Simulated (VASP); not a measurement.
Here is a VASP 6.6.1 calculation.

The input INCAR:

```
PREC = Accurate ; ENCUT = 520
EDIFF = 1E-6 ; ISMEAR = -1
SIGMA = 0.08 ; LREAL = F
LASPH = T ; NELM = 60
ALGO = Normal ; ISIF = 2
LWAVE = F ; LCHARG = F
GGA = PS ; NBANDS = 16
```

File KPOINTS:

```
regular mesh
0
Gamma
  9 9 9
```

File POSCAR:

```
YTe
1.0
    0.0000000000      3.0803375100      3.0803375100
    3.0803375100      0.0000000000      3.0803375100
    3.0803375100      3.0803375100      0.0000000000
Y Te
1 1
Direct
    0.0000000000      0.0000000000      0.0000000000
    0.5129855900      0.5129855900      0.4870144100
```

Potentials or basis: VASP PAW PBE potentials, release 64 (Y_sv, Te).

The run is started by

```bash
$ cat potpaw_PBE.64/Y_sv/POTCAR potpaw_PBE.64/Te/POTCAR > POTCAR
$ mpirun -np 1 vasp_std > vasp.out
```

(1) Predict the pressure.

(2) Predict the band gap on the k mesh.

Answers

(1) -2.2 GPa.

(2) none (metal or under the smearing width).

Caveat: the PAW data sets were made with another functional, which shifts forces and pressure a little.

Cost: the PBEsol single point behind this (2 atoms in its input) took 26 s (wall time) on one MPI rank of Intel Xeon 6975P-C (Granite Rapids). The host was shared with other jobs, which can slow a run.
